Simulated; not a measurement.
EuZn2P2:

```
CELL_PARAMETERS angstrom
4.06419 0.00000 0.00000
-2.03209 3.51969 0.00000
0.00000 0.00000 6.91073
ATOMIC_POSITIONS crystal
Eu 0.00000 0.00000 0.00000
Zn 0.33333 0.66667 0.63406
Zn 0.66667 0.33333 0.36594
P 0.33333 0.66667 0.27023
P 0.66667 0.33333 0.72977
```

The cell is a database's computed one.

Base run:

- Program: an electronic-structure code
- Functional: LDA
- Potentials or basis: built-in PAW
- Cutoff: 420 eV
- Density cutoff: 1680 eV
- k mesh: 8 × 8 × 4
- Occupations: fermi-dirac, width 0.05 eV
- Spin: collinear spin, ferromagnetic start
- Starting moments: [7.0, 0.0, 0.0, 0.0, 0.0] μB

Its results: band gap on the k mesh none (metal or under the smearing width); pressure -5.6 GPa; net moment 6.98 μB per cell; site moments Eu +6.72; Zn +0.01; P -0.02 μB; largest force 0.064 eV/Å.

Task: The run is repeated on the same cell with these changes: functional from LDA to PBEsol. What comes out?

Result: Band gap on the k mesh none (metal or under the smearing width); pressure -3.2 GPa; net moment 6.99 μB per cell; site moments Eu +6.72; Zn +0.00; P -0.02 μB; largest force 0.138 eV/Å.

PBEsol binds less tightly than LDA, so the same cell stands under more pressure.

Caveats: spin-orbit coupling is left out, which moves the levels of the heavy elements; a cell with one magnetic atom can't hold antiferromagnetic order, which such compounds often take; without U or exact exchange the f levels are misplaced, which can close gaps and shift moments and volumes; the PAW data sets come from PBE, with cores solved anew for the run's functional, which leaves a small shift of forces and pressure.

Not every run made on this cell is shown here.

Wall times with 5 atoms in the input: PBEsol band structure, 15 s on 2 threads of Intel Xeon Platinum 8581C (Emerald Rapids); LDA band structure, 54 s on 2 threads of Intel Xeon at 2.5 GHz (Skylake/Cascade Lake). Launch command of the longer: `dft run input.yaml --threads 2 --pin off --max-ram 5632MiB --backend cpu --events-out ev --progress --plain --runs-dir out`. The times give a sense of scale, and aren't a controlled comparison. The hosts were shared, so the times are rough. The program was a development build.
